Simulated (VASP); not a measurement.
**GeMo3: single point with LDA**

The system is GeMo3.

```
Ge Mo
1.0
     4.93996    0.00000    0.00000
     0.00000    4.93996    0.00000
     0.00000    0.00000    4.93996
Ge Mo
2 6
Direct
  0.00000 0.00000 0.00000
  0.50000 0.50000 0.50000
  0.25000 0.00000 0.50000
  0.75000 0.00000 0.50000
  0.00000 0.50000 0.25000
  0.00000 0.50000 0.75000
  0.50000 0.75000 0.00000
  0.50000 0.25000 0.00000
```

The cell comes from a database or a generator and needn't be the stable form of this composition.

```
Program                : VASP 6.6.1
Task                   : single point
Functional             : LDA
Potentials or basis    : VASP PAW LDA potentials, release 64 (Ge_d, Mo_sv)
Cutoff                 : 520 eV
k mesh                 : 5 × 5 × 5
Occupations            : gaussian, width 0.05 eV
Spin                   : no spin polarisation
Dipole correction      : no
Further INCAR settings : ALGO = Normal; EDIFF = 1e-07; NBANDS = 66
```

The pressure is -9.0 GPa and the band gap on the k mesh is none (metal or under the smearing width).

Levels at points of the mesh, in eV from the Fermi level:
| k point | band 52 | band 53 | band 54 | band 55 | band 56 | band 57 | band 58 | band 59 |
| --- | --- | --- | --- | --- | --- | --- | --- | --- |
| (0.00, 0.00, 0.00) | -2.14 | -1.65 | -1.65 | 0.97 | 0.99 | 0.99 | 0.99 | 2.09 |

It took 120 s on 1 thread of Intel(R) Xeon(R) Platinum 8488C (Sapphire Rapids) (shared host), peak memory 0.22 GiB.
